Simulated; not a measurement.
Hf₂Cu: what symmetry allows forces and stress to be

```
Hf Cu
1.0
    -1.56927    1.56927    5.01127
     1.56927   -1.56927    5.01127
     1.56927    1.56927   -5.01127
Hf Cu
2 1
Direct
  0.36750 0.36750 0.00000
  0.63250 0.63250 0.00000
  0.00000 0.00000 0.00000
```

Computed with an electronic-structure code, DFT PBE, scalar-relativistic, plane waves, PAW.

Cutoff 420 eV; k points 16×16×16 on the computed 3-atom cell (Γ-centred); Gaussian smearing, width 0.10 eV; no spin polarisation.

This distorted cell has space group I4/mmm, with 16 operations.

Task: Without a calculation: in which directions can each atom feel a force?

Result: A force must be left unchanged by every operation that keeps its atom in place, so it lies in the space that those operations leave fixed. Atoms that the group maps onto each other feel forces of one size.
```json
{"atom": "Hf1", "site symmetry": "4mm", "operations at the site": "8", "equivalent to atom": "1", "allowed force (Cartesian)": "along (0.00, 0.00, 1.00)"}
{"atom": "Hf2", "site symmetry": "4mm", "operations at the site": "8", "equivalent to atom": "1", "allowed force (Cartesian)": "along (0.00, 0.00, 1.00)"}
{"atom": "Cu3", "site symmetry": "4/mmm", "operations at the site": "16", "equivalent to atom": "3", "allowed force (Cartesian)": "none"}
```

That leaves 1 independent force component of 9. A relaxation in this cell that keeps the symmetry moves the atoms in these directions alone.

Task: And the stress tensor?

Result: It must be invariant under the point group, which leaves 2 independent components: yz, xz, xy vanish; xx = yy.

Task: Do the computed values obey this?

Result: Yes. Forces (eV/Å):
```
Hf1  0.000  0.000 -4.905
Hf2  0.000  0.000  4.905
Cu3  0.000  0.000  0.000
```

Stress (GPa, compression positive, xx yy zz yz xz xy): 26.12 26.12 30.46 0.00 0.00 0.00. The program imposes the same operations on density, forces and stress, so this confirms the analysis and is no independent test of the calculation.

Spin–orbit coupling is left out, which can shift energies with elements as heavy as these.

Run time: the PBE single point behind this (3 atoms in its input) took 40 s on one thread (processor not recorded). The program was a development build.
